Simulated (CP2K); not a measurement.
Runs of CP2K 2026.2 on Co. The structure is hexagonal, space group P6_3/mmc (No. 194). Conventional cell: a = 2.472 Å, b = 2.472 Å, c = 4.021 Å, α = 90.00°, β = 90.00°, γ = 120.00°. Around Co (site symmetry -6m2) lie 12 Co at 2.47 Å. 

```tsv
level	potentials or basis	smearing	EPS_DEFAULT	NGRIDS	basis sets	potentials	points a segment of the path (NPOINTS)	pressure (GPa)	moment (μB)
PBE	POTENTIAL_UZH Co GTH-PBE-q17; TZVP-MOLOPT-PBE-GTH basis	fermi-dirac 0.01 eV	1.0E-9	5	Co TZVP-MOLOPT-PBE-GTH-q17	Co GTH-PBE-q17 of POTENTIAL_UZH	10	(a)	3.34
r2SCAN	POTENTIAL_UZH Co GTH-SCAN-q17; TZVP-MOLOPT-SCAN-GTH basis	fermi-dirac 0.0259 eV	1.0E-9	4	Co TZVP-MOLOPT-SCAN-GTH-q17	Co GTH-SCAN-q17 of POTENTIAL_UZH	10	2.7	3.61
PBEsol	POTENTIAL_UZH Co GTH-PBE-q17; TZVP-MOLOPT-PBE-GTH basis	fermi-dirac 0.0259 eV	1.0E-9	4	Co TZVP-MOLOPT-PBE-GTH-q17	Co GTH-PBE-q17 of POTENTIAL_UZH	8	-3.9	3.33
LDA	GTH_POTENTIALS Co GTH-PADE-q17; TZVP-MOLOPT-PBE-GTH basis	fermi-dirac 0.01 eV	1.0E-10	4	Co TZVP-MOLOPT-PBE-GTH-q17	Co GTH-PADE-q17 of GTH_POTENTIALS	10	-14.3	3.30
```

Alike in all rows: task band structure; spin collinear, ferromagnetic start; cell as given; k mesh 12 × 12 × 7.

Task: Fill in the values left out.

Result: (a) 6.7.

Caveats: the basis of atomic orbitals isn't converged, which shifts pressures, moduli and gaps; the potentials were made for another functional, which shifts forces and pressure (some runs).

Wall times with 2 atoms in the input: PBEsol band structure, 2.1 min; LDA band structure, 2.6 min; r2SCAN band structure, 3.5 min; PBE band structure, 4.3 min. They ran on 2 threads of Arm Neoverse V2. Launch command: `OMP_NUM_THREADS=2 cp2k.psmp -i co_bands.inp -o co_bands.out`. This isn't a like-for-like benchmark. The hosts were shared with other jobs.
